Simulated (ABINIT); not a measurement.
MnSe:

```
Se Mn
1.0
     0.00000    2.73429    2.73429
     2.73429    0.00000    2.73429
     2.73429    2.73429    0.00000
Se Mn
1 1
Direct
  0.50000 0.50000 0.50000
  0.00000 0.00000 0.00000
```

The cell is a database's computed one.

Base run:

| Property | Result |
| --- | --- |
| Program | ABINIT 10.8.3 (patched build) |
| Functional | PBEsol |
| Potentials or basis | PseudoDojo NC SR PBEsol v0.4.1 standard |
| Cutoff | 1143 eV |
| k mesh | 6 × 6 × 6, with 4 shifts |
| Occupations | fermi-dirac, width 0.05 eV |
| Spin | collinear spin, ferromagnetic start |
| Starting moments | [0.0, 4.0] μB |

Its results: pressure -6.0 GPa; net moment 4.80 μB per cell; site moments Se +0.10; Mn +4.09 μB.

The run is repeated on the same cell with these changes: k mesh from 6 × 6 × 6, with 4 shifts to 6 × 6 × 6. What comes out?

Pressure -7.2 GPa; net moment 4.67 μB per cell; site moments Se +0.07; Mn +4.02 μB.

Caveats: a cell with one magnetic atom can't hold antiferromagnetic order, which such compounds often take.

Not every run made on this cell is shown here.

Time and hardware: of two timed runs behind this (inputs of 2 atoms), the shorter needed 2.4 min of wall time and the longer 12 min, on one thread of Arm Neoverse V1. For example: PBEsol single point, 2.4 min. The hosts were shared, so the times are rough.
